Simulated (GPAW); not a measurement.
## TbRh in GPAW: convergence with k mesh

Input of the first run (k mesh 2 × 2 × 2); the others differ in this setting and in those tied to it:

File run.py:

```python
from ase.dft.bandgap import bandgap
from ase.io import read, write
from ase.units import GPa
from gpaw import GPAW, PW

atoms = read('TbRh.xyz')
atoms.set_initial_magnetic_moments([6.0, 0.6])

calc = GPAW(mode=PW(800),
            xc='PBE',
            kpts={'size': (2, 2, 2), 'gamma': True},
            occupations={'name': 'fermi-dirac', 'width': 0.05},
            nbands=33,
            convergence={'density': 1e-05, 'energy': 1e-05},
            maxiter=100,
            txt='gpaw.txt')
atoms.calc = calc
energy = atoms.get_potential_energy()
forces = atoms.get_forces()
stress = atoms.get_stress()
calc.write('gs.gpw')
write('result.traj', atoms)
print(f'Energy: {energy:.6f} eV')
print('Forces (eV/A):')
print(forces.round(4))
print('Stress (GPa):', (stress / GPa).round(3))
print('Moments:', calc.get_magnetic_moments().round(3))
print('Fermi level:', round(calc.get_fermi_level(), 4), 'eV')
print(f'Gap: {bandgap(calc)[0]:.4f} eV, direct: {bandgap(calc, direct=True)[0]:.4f} eV')
```

File TbRh.xyz:

```xyz
2
Lattice="3.4170000000 0.0000000000 0.0000000000 0.0000000000 3.4170000000 0.0000000000 0.0000000000 0.0000000000 3.4170000000" Properties=species:S:1:pos:R:3 pbc="T T T"
Tb     1.7085000000      1.7085000000      1.7085000000
Rh     0.0000000000      0.0000000000      0.0000000000
```

Potentials or basis: GPAW PAW data sets (gpaw-data 1.2.1), pw.

Launch:

```console
$ OMP_NUM_THREADS=1 python run.py
```

Hardware: 1 thread of Arm Neoverse V2, with other jobs on the host.

The values tried are 2 × 2 × 2, 3 × 3 × 3, 4 × 4 × 4, 5 × 5 × 5, 6 × 6 × 6, 7 × 7 × 7, 9 × 9 × 9, 10 × 10 × 10, loosest first. From which on does the pressure stay within 0.1 GPa of the tightest run that finished?

From 7 × 7 × 7 on.

```
      k mesh  energy less the tightest run, at zero smearing (meV/atom)  pressure (GPa)  largest site moment (μB)  SCF cycles  CPU time (s)  peak memory (GiB)
   2 × 2 × 2                                                     314.75            1.76                      5.78          23            28                0.2
   3 × 3 × 3                                                    -175.46            1.75                      5.82          17            22                0.2
   4 × 4 × 4                                                     112.70            3.11                      5.85          22            53               0.21
   5 × 5 × 5                                                     -38.25            2.38                      5.82          17            40               0.21
   6 × 6 × 6                                                      13.35            1.91                      5.83          19            82               0.23
   7 × 7 × 7                                                     -12.83            2.20                      5.84          18            77               0.24
   9 × 9 × 9                                                      -6.90            2.20                      5.83          17           120               0.27
10 × 10 × 10                                                       0.00            2.13                      5.84          18           200               0.33
```

Against the tightest run, the largest site moment stays within 0.02 μB from 4 × 4 × 4 on. Not settled before the last step: the energy (to 1 meV/atom). Meshes of other sizes hit other points, so gaps and Fermi surfaces needn't settle smoothly. The tightest run that finished is the yardstick and may itself not be fully converged.

Caveat, for the tightest run too: one-centre terms of the f shell are cut off; the magnetic or orbital state may not be the lowest; spin-orbit coupling is left out, which moves the levels of the heavy elements; without U or exact exchange the f levels are misplaced, which can close gaps and shift moments and volumes. The state reached can hang on the start; a lower one may exist.
